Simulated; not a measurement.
RbLuSe2 in 4 trial structures

RbLuSe2 was placed in 4 structures, taken from a database of computed structures, borrowed from other compounds or built from prototypes, and relaxed with PBEsol and then r2SCAN+rVV10, symmetry kept. Energies are static, from a final single point; gaps are the least over its mesh and special points. Computed values for non-magnetic cells; some structures come from databases, others from prototypes and may be hypothetical.

```
                       start   ends in  volume (Å³/atom)  energy, r2SCAN+rVV10 (meV/atom)  gap, r2SCAN+rVV10 (eV)    shaken (PBEsol)
      NaAlTe2 type (No. 140)    I4/mcm             31.25                              231                    2.66  returns (8 atoms)
database cell R-3m (4 atoms)      R-3m             28.88                                0                    2.26  returns (8 atoms)
       CaCeN2 type (No. 123)    P4/mmm             28.12                              579                    0.44      falls 165 meV
       MgZrN2 type (No. 141)  I4_1/amd             28.99                              279                    2.12       falls 94 meV
```
Energies count from the lowest cell; the last column tells what a randomly displaced small cell does when relaxed without symmetry, which tests only the distortions that fit it.

Of the symmetric cells the lowest is the one started from database cell R-3m (4 atoms), which ends in R-3m (No. 166), 231 meV an atom below the next (NaAlTe2 type (No. 140)). Other structures, not tried here, could lie lower.

The cells shaken are PBEsol's, whose volumes can differ from those tabled by ten per cent. The falls are PBEsol's, in meV an atom on the shaken cell's own mesh; a cell that falls isn't a minimum, and its place in the table may change once it distorts.

The cells in order of energy (the first three):
- database cell R-3m (4 atoms): R-3m, 28.88 Å³ an atom. Rb is surrounded by 6 Se at 3.38 Å; Lu is surrounded by 6 Se at 2.83 Å; Se is surrounded by 3 Lu at 2.83 Å and 3 Rb at 3.38 Å.
- NaAlTe2 type (No. 140): I4/mcm, 31.25 Å³ an atom. Around Rb lie 8 Se at 3.58 Å and 2 Rb at 3.62 Å; around Lu lie 4 Se at 2.69 Å; around Se lie 2 Lu at 2.69 Å and 4 Rb at 3.58 Å.
- MgZrN2 type (No. 141): I4_1/amd, 28.99 Å³ an atom. Rb has 6 Se at 3.08–3.46 Å; Lu has 6 Se at 2.72–3.08 Å; Se has 3 Lu at 2.72–3.08 Å and 3 Rb at 3.08–3.46 Å.

The lowest symmetric cell:
```xyz
4
Lattice="2.0567 1.1874 7.8842 -2.0567 1.1874 7.8842 0.0000 -2.3749 7.8842" Properties=species:S:1:pos:R:3 pbc="T T T"
Rb    0.0000    0.0000    0.0000
Lu    0.0000    0.0000   11.8262
Se    0.0000    0.0000    5.4726
Se    0.0000    0.0000   18.1799
```

Spin-orbit coupling is left out.

Wall time of the runs with 4 to 8 atoms in the input: r2SCAN+rVV10 single point (4 runs), 36 to 70 s each; r2SCAN+rVV10 relaxation (4 runs), 85 s to 2.1 min each; PBEsol relaxation (8 runs), 32 s to 15 min each. They ran on 2 to 4 threads of various AMD EPYC, Arm Neoverse and Intel Xeon processors. Launch command of the longest: `dft run input.yaml --threads 2 --pin off --max-ram 2211MiB --backend cpu --events-out ev --progress --plain --runs-dir out`. The times give a sense of scale, and aren't a controlled comparison. The hosts were shared, so the times are rough. The program was a development build.
